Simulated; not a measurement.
**C on a Ga site in GaP, calculated**

Level of theory: PBEsol, collinear spin where a state has unpaired electrons to hold, scalar-relativistic; plane waves to 420 eV (PAW set soft_2), k-mesh 2×2×2 shifted by half a step.

The relaxed host crystal (Kohn–Sham gap 1.45 eV over the whole zone):

```yaml
crystal:
  lattice:
    - [0.00000, 2.71922, 2.71922]
    - [2.71922, 0.00000, 2.71922]
    - [2.71922, 2.71922, 0.00000]
  atoms:
    - { symbol: Ga, position: [0.00000, 0.00000, 0.00000] }
    - { symbol: P, position: [0.25000, 0.25000, 0.25000] }
```

Supercell of 32 atoms, rows of the matrix [[1,-3,1],[1,1,-3],[1,1,1]] times the cell vectors; C on a Ga site at (0.000, 0.000, 0.000) in fractions of the cell above. Atoms are relaxed at the host's cell; charged cells sit in a uniform background.

Problem. How does the lattice relax around the defect, and where do the electrons go?

Solution. Distances from the C atom (Å), by shell of the perfect crystal:

| shell | perfect crystal | charge +1 | charge 0 |
| --- | --- | --- | --- |
| 4 P | 2.35 | 1.98 | 2.01 |

```tsv
charge	moment of the cell (μB)	moment on C (μB)	gap of the cell on the mesh (eV)	carriers
+1	0.00	0.00	1.47	none in the bands
0	0.50	0.04	0.00	in a band of the host or near its edge
```

On this mesh the host's own supercell has a gap of 2.18 eV.

Problem. What do these numbers say about the valence and the carriers?

Solution. At charge 0 a carrier lies in a band of the host or at its edge (levels aligned by the semicore states), so it isn't shown to be bound to the defect (semilocal functionals spread carriers too far and can miss a bound one), and no level is taken from that state.

Problem. Which charge does the defect take as the Fermi level crosses the gap?

Solution. No transition between neighbouring charges can be given. Lowest charge for a Fermi level at the valence band top: +1, at mid gap: +1 (among the charges +1, 0). With the Fermi level at the valence band top the state +1 costs 3.48 eV, and 4.21 eV with the Fermi level at mid gap, which lies 0.73 eV above the valence band top; atoms are taken from and to the elements' standard states.

No formation energy is given for the neutral state, since the neutral cell holds a carrier in a band.

Relaxed cell at charge +1:

```
GaP C_Ga charge 1
1.0
    -5.4384    5.4384   -5.4384
    -5.4384   -5.4384    5.4384
     5.4384    5.4384    5.4384
C Ga P
1 15 16
Direct
  0.2500 0.2500 0.5000
  0.0012 0.4895 0.5000
  0.0012 0.2500 0.7395
  0.7500 0.7500 0.5000
  0.7382 0.4988 0.7488
  0.7500 0.2500 0.0000
  0.4895 0.0012 0.5000
  0.4988 0.7382 0.7488
  0.4988 0.4988 0.9882
  0.4895 0.2500 0.2512
  0.2500 0.0012 0.7395
  0.2500 0.7500 0.0000
  0.2500 0.4895 0.2512
  0.0105 0.0105 0.0118
  0.0105 0.7618 0.2605
  0.7618 0.0105 0.2605
  0.0397 0.0397 0.2897
  0.7443 0.2500 0.2518
  0.7443 0.0018 0.5000
  0.4982 0.4982 0.2426
  0.4603 0.2500 0.5000
  0.4982 0.9926 0.7482
  0.2500 0.7443 0.2518
  0.2500 0.4603 0.5000
  0.2500 0.2500 0.7103
  0.2500 0.0018 0.9943
  0.0018 0.7443 0.5000
  0.9926 0.4982 0.7482
  0.0018 0.2500 0.9943
  0.7557 0.7557 0.7574
  0.7557 0.5074 0.0057
  0.5074 0.7557 0.0057
```

Caveats: semilocal functionals make gaps too small, which shifts levels too; small supercell, so energies and levels can be off by tenths of an eV; the atoms kept the symmetry of the start, so a distorted state could lie lower; the program doubts the potential alignment, as is usual in cells this small.

Timing: 6 of the runs behind this took 1.4 to 56 s of wall time each (median 5.7 s), on 8 threads of AMD EPYC 7B13 (Zen 3). Of these: PBEsol cell relaxation (2 atoms), 1.6 s; PBEsol phonon run, 5.6 s; PBEsol single point (32 atoms), 5.8 s; PBEsol relaxation (2 runs, 32 atoms), 22 to 56 s each. Launch command: `dft run input.yaml --threads 8 --pin off --max-ram 16384MiB --backend cpu --events-out ev --progress --plain --runs-dir out`. This isn't a like-for-like benchmark. The machines were shared with other jobs. The program was a development build.
